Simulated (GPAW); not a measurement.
TiAu, 4 atoms in the cell. It takes space group P4/nmm (No. 129, tetragonal). Conventional cell: a = 3.322 Å, b = 3.322 Å, c = 6.103 Å, α = 90.00°, β = 90.00°, γ = 90.00°. Around Au (site symmetry 4mm) lie 6 Ti at 2.72 to 3.08 Å and 4 Au at 2.90 Å. Ti (site symmetry 4mm) is surrounded by 6 Au at 2.72 to 3.08 Å and 4 Ti at 2.87 Å. Measurements of this composition are mostly on another form, of space group No. 51.

| Item | Value |
| --- | --- |
| Program | GPAW 26.7.0 |
| Task | relaxation of cell and atoms |
| Functional | PBEsol |
| Dispersion | D3(BJ) |
| Potentials or basis | PAW data sets generated in the run's folder for this functional |
| Cutoff | 600 eV |
| Basis | pw |
| k mesh | 6 × 6 × 3 |
| Occupations | fermi-dirac, width 0.05 eV |
| Spin | no spin polarisation |
| Maxiter | 150 |
| Optimizer | BFGS |
| Fmax | 0.02 eV/Å |
| Max steps | 60 |
| Convergence | density=1e-05 forces=0.0001 |

Potentials or basis: PAW data sets generated in the run's folder for this functional, pw.

Launch:

```sh
$ gpaw-setup -f PBEsol Au Ti
$ OMP_NUM_THREADS=1 python run.py
```

Hardware: 1 thread of Arm Neoverse V2, with other jobs on the host.

Estimate the wall time of this run.

It took 2.7 min on 1 thread of Arm Neoverse V2, with other jobs on the host, peak memory 0.29 GiB. Counts: scf iterations 65, plane waves 2273, bands 43, k points 20, ion steps 6.
